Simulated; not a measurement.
## Debugging a calculation of MnPt3

Intended: MnPt3, PBEsol, plane waves and PAW. The input:

```yaml
crystal:
  lattice:
    - [7.3642656427, 0.0, 0.0]
    - [0.0, 7.3642656427, 0.0]
    - [0.0, 0.0, 7.3642656427]
  atoms:
    - { symbol: Mn, position: [0.0, 0.0, 0.0], spin: 4.11 }
    - { symbol: Pt, position: [0.0, 0.5, 0.5], spin: 0.16 }
    - { symbol: Pt, position: [0.5, 0.0, 0.5], spin: 0.16 }
    - { symbol: Pt, position: [0.5, 0.5, 0.0], spin: 0.16 }
basis:
  ecutwfc: 420
kpoints:
  mp_grid: { grid: [4, 4, 4] }
hamiltonian:
  xc: pbesol
scf:
  occupations: { method: gaussian, width: 0.1 }
  max_iter: 81
output:
  forces: true
  stress: true
  eigenvalues: true
  populations: true
magnetization:
  spin_polarized: true
```

Command:

```bash
dft run input.yaml --threads 1 --pin off --max-ram 2560MiB --backend cpu --events-out ev --progress --plain --runs-dir out
```

The program printed (HF is the Harris–Foulkes energy, dr2 the density residual in eV):

```text
SCF iter   4: HF=-40997.554817 eV  Δρ=8.73e-3 (↑3.47e-3 ↓8.73e-3) dr2=6.59e-1  dr2_m=6.73e-2  M=9.538 μB ∫|m|=9.538 μB
   ...
SCF 1 converged in 19 iterations: F = -40997.605346 eV  dr2 = 3.96e-8
Symmetry: 12 space group operations
k-points: 13 of 64
Initial density: read from a saved state, or passed on in memory by an earlier SCF of this step, an earlier step, the calling program or the single point that the run made first
Starting moments: Σ|m| = 4.59 μB on 4 of 4 sites; this step starts from the density that it was given
SCF 2 converged in 10 iterations: F = -40997.629122 eV  dr2 = 1.11e-8
SCF 3 converged in 4 iterations: F = -40997.629122 eV  dr2 = 1.04e-9
Symmetry: 8 space group operations
k-points: 18 of 64
SCF iter   2: HF=-40997.611948 eV  Δρ=1.14e-3 (↑4.55e-4 ↓1.14e-3) dr2=1.11e-2  dr2_m=1.68e-3  M=10.981 μB ∫|m|=10.981 μB
SCF iter   3: HF=-40997.618277 eV  Δρ=9.69e-4 (↑1.34e-4 ↓9.69e-4) dr2=1.09e-2  dr2_m=8.71e-4  M=10.988 μB ∫|m|=10.988 μB
SCF iter   4: HF=-40997.618679 eV  Δρ=8.76e-5 (↑7.44e-5 ↓8.76e-5) dr2=7.93e-5  dr2_m=1.44e-5  M=10.989 μB ∫|m|=10.989 μB
an SCF from an earlier converged SCF that another search, or another magnetic order, replaced, along what its orbitals showed of its open shells (or to have them read), with 40 of the crystal's symmetry operations given up (18 k-points in place of 10), reached no lower state that the run goes on to. This is no proof of a minimum
SCF converged after 4 iterations
Stability not told: the lowest value that the SCF's own minimisation read on its close, 7.9e-2 (residual 7.8e-6), is positive but too near zero to vouch for directions that it does not look along: no lower mode is shown, and none is ruled out
Magnetization: 10.9935 μB (39.9967 up, 29.0033 down)
Absolute magnetization: 10.9940 μB (∫|ρ↑−ρ↓|, with the PAW one-centre terms)
Per-site moments (μB) at R_I (Å): [(5.6220, 2.1480), (1.7239, 2.1480), (1.7239, 2.1480), (1.7239, 2.1480)]
Free energy (F): -40997.629122 eV
E sigma→0 (E₀):  -40997.547942 eV
Entropy (-TS):   -0.162359 eV (-40.590 meV/atom)
Fermi energy:    -1.166696 eV
--- Forces (eV/Å), atoms counted from 1 ---
  atom   1  Mn     0.00000000    -0.00000000    -0.00000000
  atom   2  Pt     0.00000000    -0.00000000    -0.00000000
  atom   3  Pt     0.00000000     0.00000000     0.00000000
  atom   4  Pt     0.00000000     0.00000000     0.00000000
--- Stress (GPa, compression-positive) ---
       -1.029582       0.024437       0.024437
        0.024437      -1.029582       0.024437
        0.024437       0.024437      -1.029582
  P = ⅓ Tr σ = -1.0296 GPa (-10.296 kbar)
```

Problem. Which fault does the input hold?
A. Plain mixing at a large step in a long cell
B. A Hubbard U on a shell that the atom lacks
C. Lattice vectors in bohr read as angstrom
D. A Hubbard U on a species that isn't in the cell
E. A smearing that washes the moments out

Solution. C. Every length is 1.89 times too long, so the atoms are nearly free. The cure is the vectors in angstrom.

The change to the input (which also takes the mesh and iteration limit and starting moments of the reference run):

```diff
 crystal:
   lattice:
-    - [7.3642656427, 0.0, 0.0]
-    - [0.0, 7.3642656427, 0.0]
-    - [0.0, 0.0, 7.3642656427]
+    - [3.897, 0.0, 0.0]
+    - [0.0, 3.897, 0.0]
+    - [0.0, 0.0, 3.897]
   atoms:
-    - { symbol: Mn, position: [0.0, 0.0, 0.0], spin: 4.11 }
-    - { symbol: Pt, position: [0.0, 0.5, 0.5], spin: 0.16 }
-    - { symbol: Pt, position: [0.5, 0.0, 0.5], spin: 0.16 }
-    - { symbol: Pt, position: [0.5, 0.5, 0.0], spin: 0.16 }
+    - { symbol: Mn, position: [0.0, 0.0, 0.0], spin: 4.1 }
+    - { symbol: Pt, position: [0.0, 0.5, 0.5], spin: 0.13 }
+    - { symbol: Pt, position: [0.5, 0.0, 0.5], spin: 0.13 }
+    - { symbol: Pt, position: [0.5, 0.5, 0.0], spin: 0.13 }
 kpoints:
-  mp_grid: { grid: [4, 4, 4] }
+  mp_grid: { grid: [12, 12, 12] }
 scf:
-  max_iter: 81
```

The mended run converges, with site moments (μB) Mn +3.73, Pt +0.15 (×3), no gap. The faulty run's energy lay 5.97 eV per atom higher. The faulty run also carried warnings: stability check not made.

The mended run took 30 s on 1 thread of Intel(R) Xeon(R) Platinum 8124M CPU @ 3.00GHz (Skylake/Cascade Lake), with other jobs on the host, peak memory 0.64 GiB.